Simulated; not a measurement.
**MnCu$_{2}$SnS$_{4}$ (I-42m)**

All numbers below come from DFT r2SCAN, scalar-relativistic, plane waves, PAW.

Cutoff 500 eV; k points 10×10×10 on the computed 8-atom cell (Γ-centred); Gaussian smearing, width 0.01 eV; collinear spin from starting moments 4.58 0 0 0 0 0 0 0 μB.

The structure is relaxed at this level of theory with its symmetry kept. Whether it is the stable form of this composition wasn't checked.

```cif
data_structure
_symmetry_space_group_name_H-M 'P 1'
_symmetry_Int_Tables_number 1
_cell_length_a 6.6517
_cell_length_b 6.6517
_cell_length_c 6.6517
_cell_angle_alpha 131.305
_cell_angle_beta 131.305
_cell_angle_gamma 71.328
_cell_volume 162.56
loop_
_atom_site_label
_atom_site_type_symbol
_atom_site_fract_x
_atom_site_fract_y
_atom_site_fract_z
_atom_site_occupancy
Mn1 Mn 0.00000 0.00000 0.00000 1
Cu1 Cu 0.75000 0.25000 0.50000 1
Cu2 Cu 0.25000 0.75000 0.50000 1
Sn1 Sn 0.50000 0.50000 0.00000 1
S1 S 0.38305 0.88674 0.00000 1
S2 S 0.88674 0.38305 0.00000 1
S3 S 0.61695 0.61695 0.50369 1
S4 S 0.11326 0.11326 0.49631 1
```

(1) Formation energy from the elements' standard states (uncorrected)?

(2) Generalised Kohn–Sham band gap?

(3) Löwdin character of the top 1 eV of the valence band?

(4) Löwdin character of the lowest 1 eV of the conduction band?

(5) Bader charges (e)?

(6) Total moment?

(7) Site moments (μB; atoms counted from 1 over the whole cell)?

The state reached may not be the lowest one. The cell holds one magnetic atom, so it can only be ferromagnetic; an antiferromagnetic order may lie lower.

Only this magnetic start was tried.

## Answers

(1) -0.616 eV/atom.

(2) 0.17 eV.

(3) Cu 3d 53 %, S 3p 36 %.

(4) S 3p 38 %, Sn 5s 26 %, Mn 3d 18 %, unprojected 5 %.

(5) Mn (1 in the cell) 1.21, Cu (2 in the cell) 0.54, Sn (1 in the cell) 1.53, S (4 in the cell) -0.95.

(6) 5.00 μB per cell.

(7) Mn (atom 1) 4.16, Cu (atom 2) 0.05, Cu (atom 3) 0.05.

Cost: 1 run of about 14 core-minutes, on Intel Xeon 6975P-C (Granite Rapids) (shared hosts).